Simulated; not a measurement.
## TiAl: energy along a strain

TiAl, P-6m2, a = 2.848 Å, c = 4.620 Å. The structure is a Materials Project entry; whether it is the stable form wasn't checked. The program: PBEsol, PAW, 420 eV, Γ-centred 24×24×14 mesh on 2 atoms, Gaussian smearing 0.15 eV; no spin polarisation. Cell vectors (Å): 2.848 0.000 0.000; -1.424 2.466 0.000; 0.000 0.000 4.620. The cell is strained by x per cent times the pattern (0 0 1 0 0 0) in the order xx yy zz yz xz xy (engineering shears), with fractional coordinates held. y is the free energy over the start, V0 = 16.224 Å³/atom.

| x (%) | y (meV/atom) |
| --- | --- |
| -2.00 | ? |
| -1.50 | 2.57 |
| -1.00 | 1.09 |
| -0.50 | 0.24 |
| 0.00 | 0.00 |
| 0.50 | 0.36 |
| 1.00 | 1.31 |
| 1.50 | 2.82 |
| 1.75 | 3.79 |
| 2.00 | 4.89 |

Task: Fit y = c1 x + c2 x² + c3 x³ to the other rows, get the stiffness along the pattern, and predict the missing energy.

Result: Least squares on the rows shown. y = 0.1287 x + 1.198 x² − 0.01998 x³. The clamped-ion stiffness p·C·p = 2 × 11.98 eV × 160.2 / 16.224 Å³ = 237 GPa, which is C33 in these axes; c1 is there for the stress left in the start, which by itself gives a slope of 0.13 meV/atom per %. At x = -2.00 the fit asked for gives 4.69 meV/atom. The run gave 4.71 meV/atom, so the fit is 0.02 meV/atom too low, a small miss on the scale of the series.

Cost: 10 runs of about 2.3 core-minutes in all, on Arm Neoverse V2 (shared hosts).